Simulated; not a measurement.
# CuO (P4/mmm): further runs, part 2 of 2

The steps go on from the part before.

## Step 3: Relaxation of cell and atoms, r2SCAN

Input file input.yaml:

```yaml
crystal:
  lattice:
    - [4.160937, 0.0, 0.0]
    - [0.0, 4.160937, 0.0]
    - [0.0, 0.0, 3.887643]
  atoms:
    - { symbol: Cu, position: [0.5, 0.0, 0.5] }
    - { symbol: Cu, position: [0.0, 0.5, 0.5] }
    - { symbol: Cu, position: [0.0, 0.0, 0.0] }
    - { symbol: O, position: [0.0, 0.0, 0.5] }
    - { symbol: O, position: [0.5, 0.0, 0.0] }
    - { symbol: O, position: [0.0, 0.5, 0.0] }
hamiltonian:
  xc: r2scan
  pseudopotentials: { kind: paw }
kpoints:
  mp_grid: { grid: [7, 7, 7] }
scf:
  occupations: { method: fermi_dirac, width: 0.05 }
output:
  forces: true
  stress: true
  eigenvalues: true
relax:
  f_tol: 0.01
  max_steps: 40
  cell: { stress_tol: 0.05 }
```

Potentials or basis: built-in PAW.

On the command line:

```
> dft run input.yaml --threads 2 --pin off --max-ram 5632MiB --backend cpu --events-out ev --progress --plain --runs-dir out
```

Standard output:

```text
Warning: RAYON_NUM_THREADS=2 ignored (pool sized by the plan → 2); use --threads N
Engine: dft, x86_64-unknown-linux-gnu
Pseudopotentials: kind: paw
Pseudopotential: Cu, paw, valence charge 19, recommended cutoff 500 eV (meta_gga), Cu.paw
Pseudopotential: O, paw, valence charge 6, recommended cutoff 500 eV (meta_gga), O.paw
Functional definition: r2SCAN
  parameter k0 = 0.174
  parameter k1 = 0.065
  parameter a1 = 4.9479
  exchange = r2scan_x(k0 = k0, k1 = k1, a1 = a1)
  correlation = r2scan_c
Crystal: 6 atoms, lattice volume = 67.308 Å³
Basis set: ecut = 500 eV, 1687 PW (Γ), exchange–correlation on 128×128×120 points (64 copies of the dense FFT grid, shifted against one another)
Bands: 45, of which v1, the nominal top of the filled ones, is band 38 counted from 1 (37 counted from 0)
Symmetry: 16 space group operations
Space group: P4/mmm (ITA 123), of the structure as read, at distance tolerance 4.1e-5 Å
k-points: 40 of 343
Non-local potential: Cu, projectors of the file, l = 0: 3, l = 1: 2, l = 2: 3, l = 3: 1
Non-local potential: O, projectors of the file, l = 0: 2, l = 1: 2, l = 2: 1
PAW form: soft (Blöchl's): semilocal exchange-correlation on the pseudo side does not see the compensation charge
PAW frozen core: Cu, regenerated for the run's functional (the file was generated under x = pbe(κ = 0.804, μ = 0.2195149727645171), c = pbe(β = 0.06672455060314922))
[... 88 lines left out ...]
  E_xc         = -466.571542
  E_vxc        = -681.826904  (∫ρ·V_xc dr)
  E_paw        = -5513.898646  (= ΣΔE_a)
  E_vpaw       = -1582.422100  (= ΣTr[D̂ρ^β])
  E_aug_tail   = 0.003428  (compensation charges beyond the density's cutoff)
  E_vtau       = 45.449573  (kinetic-family band-sum trace: ∫τ·v_τ [+ j·A + Jᵃ·Aᵃ] dr)
  E_ewald      = -9383.645031
  E_core_change = -0.999147  (= ΣΔE_core)
  E_smearing   = -0.024208  (= −TS)
  E_closure    = -0.000000  (closes the sum)
  Σ components = -21594.305556   (vs F -21594.305556, Δ=0.00e0)
--- Forces (eV/Å), atoms counted from 1 ---
  atom   1  Cu     0.00000000     0.00000000     0.00000000
  atom   2  Cu     0.00000000     0.00000000     0.00000000
  atom   3  Cu    -0.00000000    -0.00000000     0.00000000
  atom   4  O     -0.00000000    -0.00000000     0.00000000
  atom   5  O      0.00000000     0.00000000     0.00000000
  atom   6  O     -0.00000000    -0.00000000     0.00000000
  max |Σ_I F_I| component: 7.65e-29 eV/Å
--- Stress (GPa, compression-positive) ---
        0.040907       0.000000      -0.000000
        0.000000       0.040907       0.000000
       -0.000000       0.000000      -0.020468
  P = ⅓ Tr σ = 0.0204 GPa (0.204 kbar)
--- Band table (eV; the first three rows and the last of 40) ---
  k-point 0: bands = ["-106.3522", "-105.7443", "-105.7431", "-62.2469", "-62.1341", "-62.1341", "-61.7022", "-61.7008", "-61.6475", "-61.6475", "-61.3958", "-61.3958", "-10.9347", "-8.7648", "-8.2962", "3.9687", "4.1128", "4.1128", "6.6976", "6.6976", "6.8541", "7.0731", "7.1867", "7.2362", "7.2362", "7.2710", "7.7647", "7.8785", "7.9113", "8.0635", "8.0635", "8.2795", "8.2795", "8.4158", "8.6018", "8.6162", "8.6162", "8.8497", "8.9580", "12.0303", "17.2174", "18.7528", "19.7725", "19.7725", "21.9419"]
  k-point 1: bands = ["-106.3522", "-105.7443", "-105.7431", "-62.2469", "-62.1341", "-62.1341", "-61.7023", "-61.7009", "-61.6475", "-61.6475", "-61.3958", "-61.3958", "-10.8664", "-8.7703", "-8.2535", "3.6872", "4.1302", "4.1302", "6.1550", "6.1656", "6.2243", "6.2243", "7.1067", "7.3009", "7.5708", "7.5708", "7.7325", "7.8197", "7.8197", "7.9956", "8.3685", "8.3685", "8.4055", "8.4901", "8.6020", "9.0401", "9.0401", "9.1191", "9.3520", "12.7077", "17.5493", "19.2058", "19.5267", "19.5267", "21.1788"]
  k-point 2: bands = ["-106.3522", "-105.7443", "-105.7431", "-62.2469", "-62.1340", "-62.1340", "-61.7025", "-61.7009", "-61.6476", "-61.6476", "-61.3958", "-61.3958", "-10.7008", "-8.7944", "-8.1546", "3.2188", "4.1900", "4.1900", "4.8692", "5.1655", "5.6410", "5.6410", "7.1994", "7.3197", "7.3197", "7.3386", "7.6429", "8.0646", "8.0689", "8.0689", "8.3654", "8.6025", "8.6902", "8.6902", "8.9790", "9.3868", "9.5870", "9.5870", "10.0222", "14.1839", "18.1870", "18.9988", "18.9988", "20.3885", "20.4047"]
  k-point 39: bands = ["-106.3522", "-105.7438", "-105.7437", "-62.2472", "-62.1342", "-62.1342", "-61.7016", "-61.7015", "-61.6535", "-61.6415", "-61.4013", "-61.3905", "-10.3245", "-8.3482", "-8.3089", "1.9997", "2.5816", "2.5889", "4.6126", "4.7091", "4.7103", "4.9177", "5.1768", "7.4500", "7.8219", "7.8756", "7.9571", "8.0132", "8.0147", "8.2384", "8.7004", "8.9723", "9.1163", "9.6719", "10.2805", "11.4252", "11.4776", "11.5654", "11.5998", "12.7454", "17.9242", "19.2005", "19.2583", "20.2730", "20.2785"]
--- Relaxed structure (4 steps of the walk, 4 accepted, 1 SCFs on fresh bases) ---
  F+E_penalty+E_count = -21594.30555555 eV   max|allowed force component| = 6.521e-29 eV/Å   (the final SCF, on the basis selected at the relaxed cell)
  cell:  # Å, volume = 65.2491 Å³
    - [4.117925868407732, 3.7553918842667997e-34, -4.186338975787562e-34]
    - [-1.8469140414426884e-35, 4.117925868407732, -4.1247746925553375e-34]
    - [-4.831699933828817e-34, -3.853855864698242e-34, 3.847845767340989]
  atoms:
    - { symbol: Cu, position: [0.49999999999999994, 4.1246040307761174e-37, 0.5] }
    - { symbol: Cu, position: [-2.8191029966539917e-34, 0.49999999999999994, 0.5] }
    - { symbol: Cu, position: [3.3582101669334375e-34, 1.4125356269781151e-36, 4.118046071574423e-84] }
    - { symbol: O, position: [-1.2677574936127377e-34, -2.5905903398778577e-36, 0.5] }
    - { symbol: O, position: [0.49999999999999994, -1.4888125508349344e-36, -1.0691058840368783e-50] }
    - { symbol: O, position: [1.7712281556930582e-34, 0.49999999999999994, 0.0] }
```

Run time: 42 s. Hardware: 2 threads of Intel Xeon Platinum 8259CL at 2.50GHz (Skylake/Cascade Lake), shared host; peak memory 0.63 GiB.

What came out:

```
Free energy                            : -21594.3056 eV
Relaxed volume                         : 10.87 Å³/atom
Relaxed cell                           : a = 4.118 Å, b = 4.118 Å, c = 3.848 Å, α = 90.00°, β = 90.00°, γ = 90.00°
Space group after relaxing (to 0.05 Å) : P4/mmm (No. 123)
Energy gained by relaxing              : 5.2 meV/atom
Ionic steps                            : 5
Pressure after relaxing                : 0.0 GPa
Band gap on the k mesh                 : none (metal or under the smearing width)
```

The path:
| step | energy change (eV) | largest force (eV/Å) | volume (Å³) |
| --- | --- | --- | --- |
| 1 | 0.0000 | 0.0000 | 67.31 |
| 2 | -0.0237 | 0.0000 | 66.31 |
| 3 | -0.0333 | 0.0000 | 65.19 |
| 4 | -0.0333 | 0.0000 | 65.25 |
| 5 | -0.0314 | 0.0000 | 65.25 |

Final structure:
```
Cu O
1.0
     4.11793    0.00000    0.00000
     0.00000    4.11793    0.00000
     0.00000    0.00000    3.84785
Cu O
3 3
Cartesian
  2.0590 0.0000 1.9239
  0.0000 2.0590 1.9239
  0.0000 0.0000 0.0000
  0.0000 0.0000 1.9239
  2.0590 0.0000 0.0000
  0.0000 2.0590 0.0000
```

Caveat: the plane-wave basis is chosen anew once the cell has moved, so the energies of steps on either side of that aren't comparable; an odd number of electrons without spin polarisation forces a metal; a magnetic or distorted state may lie lower; the run has no spin polarisation; semilocal functionals often make such compounds metallic where correlation or magnetic order opens a gap, which also shifts bond lengths; the PAW data sets come from PBE, with cores solved anew for the run's functional, which leaves a small shift of forces and pressure. With open d or f shells a metallic result of r2SCAN can be an artefact of self-interaction; +U or a hybrid may open a gap.
